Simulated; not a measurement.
# LaS: relaxing cell and atoms

The start is LaS, a structure type of another compound, with these elements put in. Where does it settle when we relax cell and atoms, and what is it like there?

Computed, not measured: unnamed code, DFT, PBE, no spin polarisation, plane waves, PAW.

## 1. The system as given

The structure is cubic, space group Fm-3m (No. 225). The conventional cell has a = 5.853 Å, b = 5.853 Å, c = 5.853 Å, α = 90.00°, β = 90.00°, γ = 90.00°. La (site symmetry m-3m) is surrounded by 6 S at 2.93 Å. S (site symmetry m-3m) has 6 La at 2.93 Å as nearest neighbours.

Structure file:

```cif
data_structure
_symmetry_space_group_name_H-M 'P 1'
_symmetry_Int_Tables_number 1
_cell_length_a 4.1389
_cell_length_b 4.1389
_cell_length_c 4.1389
_cell_angle_alpha 60.000
_cell_angle_beta 60.000
_cell_angle_gamma 60.000
_cell_volume 50.13
loop_
_atom_site_label
_atom_site_type_symbol
_atom_site_fract_x
_atom_site_fract_y
_atom_site_fract_z
_atom_site_occupancy
La1 La 0.00000 0.00000 0.00000 1
S1 S 0.50000 0.50000 0.50000 1
```

The first density is read from a saved solution for the starting cell.

## 2. Relaxing

The input, input.yaml:

```yaml
crystal:
  lattice:
    - [0.0, 2.92662, 2.92662]
    - [2.92662, 0.0, 2.92662]
    - [2.92662, 2.92662, 0.0]
  atoms:
    - { symbol: La, position: [0.0, 0.0, 0.0] }
    - { symbol: S, position: [0.5, 0.5, 0.5] }
  symmetry: { tolerance: 0.0003 }
kpoints:
  mp_grid: { grid: [10, 10, 10], shift: [0, 0, 0] }
magnetization:
  spin_polarized: false
scf:
  occupations: { method: fermi_dirac, width: 0.0164 }
  lower_state_search: "off"
hamiltonian:
  pseudopotentials: { kind: paw }
  xc: pbe
basis:
  ecutwfc: 420
  fft_grid_basis: typed
relax:
  max_steps: 80
  cell: { p_target: 0.0 }
  f_tol: 0.03
output:
  forces: true
  stress: true
  eigenvalues: true
  bader: true
  populations: true
  elf: true
  write_potential: true
  volumetric_format: npy
  dos:
    e_range: [-12, 8]
    de: 0.05
    projected: { site_lists: { La: [La], S: [S] } }
checkpoint:
  read: saved_state
```

Run with:

```bash
> dft run input.yaml --threads 2 --pin off --max-ram 2560MiB --backend cpu --events-out ev --progress --plain --runs-dir out
```

Q: Predict the outcome of this session. Wanted: moves; energy gained; largest move; cell; volume; pressure at the end; character; Bader charges.

The runs gave:

| quantity | value |
| --- | --- |
| moves | 1 |
| energy gained | 1.4 meV/atom |
| largest move | 0.00 Å |
| space group (0.01 Å), before / after | Fm-3m / Fm-3m |
| cell | a = 4.160 Å, b = 4.160 Å, c = 4.160 Å, α = 60.00°, β = 60.00°, γ = 60.00° |
| volume | 25.46 Å³/atom (+1.5 %) |
| pressure at the end | -0.04 GPa |
| formation energy (elements from separate runs) | -2.17 eV/atom |
| character | metal |
| density of states, mean within 0.25 eV of the Fermi level | 1.3 per eV per cell |
| Bader charges | La +1.51, S -1.51 e |

What this shows: The volume grew by 1.5 %, and the atoms end where they began within the cell; the energy fell by 1.4 meV per atom. With 48 symmetry operations imposed, the end may be a saddle point towards distortions that break them. The cell is metallic; within 0.25 eV of the Fermi level the density of states averages 1.3 per eV per cell, mostly La d (63 %) and La f (26 %). Against the elements' reference phases (La dhcp, alpha-S8 (Fddd); separate runs with the same functional) the formation energy is -2.17 eV per atom, so it holds against falling apart into elements. La loses most charge (+1.51 e on average) and S gains most (-1.51 e).

Against the measured lattice constant a of LaS, 5.852 Å (powder; “Elastic constants and high-pressure structural transitions in lanthanum monochalcogenides from experiment and theory”, 2007, arxiv:cond-mat/0701778), the calculated 5.883 Å is off by +0.5 %. The calculation has no thermal expansion or zero-point motion, which count for tenths of a per cent.

Limits of this run: an odd count of electrons without spin polarisation forces a partly filled band.

**Sources of the measured values.**

Synchrotron X-ray diffraction on LaS powder at ambient pressure gives a cubic lattice constant of 5.852 Å [5]. A polycrystalline, partly amorphous film about 1 micron thick, grown on Si(100) by pulsed laser deposition at 100 °C, gives 5.863 ± 0.007 Å by X-ray diffraction, which its source calls close to the bulk value of 5.857 ± 0.002 Å [4]. The powder value is the better reference for the bulk crystal. Compiled densities are 5.61 g/cm³ (X-ray, from work of 1964) [7], 5.75 g/cm³ [6] and 5.86 g/cm³ (X-ray, from work of 1957) [8]. The powder lattice constant implies about 5.7 g/cm³, so the first is about 1% low and the last, about 3% high, is doubtful. The compiled linear thermal expansion coefficient is 11.6 × 10⁻⁶ /K at room temperature [3]. Under pressure, powder in a diamond anvil cell transforms from the NaCl type to the CsCl type at 27–28 GPa, as seen by synchrotron diffraction [5].

Raman scattering at 295 K, excited at 488 nm in a polycrystalline film on InP(100), shows a disorder-induced acoustic peak at about 86 cm⁻¹ and a shoulder at about 108 cm⁻¹ [4]. With the help of neutron-measured phonon dispersion, the peak is assigned primarily to transverse and longitudinal acoustic phonons at X and K, and the shoulder mainly to those at L [4]. Both therefore belong beside calculated zone-boundary acoustic frequencies, not zone-centre modes. Reference works give a standard formation enthalpy of −456.0 kJ/mol [1, 2], a standard entropy of 73.2 J/(mol K) [2] and a molar heat capacity of 59.0 J/(K mol) at 298.15 K [1]. The heat capacity is doubtful, as it lies well above the Dulong–Petit limit of roughly 50 J/(K mol) for two atoms per formula unit, and LaS has no 4f electrons to account for the excess. Rare-earth monosulfides can depart from 1:1 stoichiometry, and these compiled figures are not fine tests of a calculation.

Sources

[1] a printed reference work, on standard thermochemical properties of inorganic substances
[2] a printed reference work, on standard thermodynamic properties of inorganic substances
[3] a printed reference work, on thermal expansion coefficients of inorganic crystals
[4] "Rare-earth monosulfides as durable and efficient cold cathodes" (2011, arXiv:1107.2547)
[5] "Elastic constants and high-pressure structural transitions in lanthanum monochalcogenides from experiment and theory" (2007, arXiv:cond-mat/0701778)
[6] a printed reference work, on gas porosity and non-metallic inclusions in castings
[7] a printed reference work, on densities of silicides, phosphides and sulfides
[8] a printed reference work, on densities of refractory silicides, phosphides and sulfides

“Elastic constants and high-pressure structural transitions in lanthanum monochalcogenides from experiment and theory”, 2007, arxiv:cond-mat/0701778 reports, for a powder of LaS: lattice constant a 5.852 Å.

Time and hardware: the run behind this (2 atoms in its input) took 16 s of wall time on 2 threads (processor not recorded). The program was a development build.
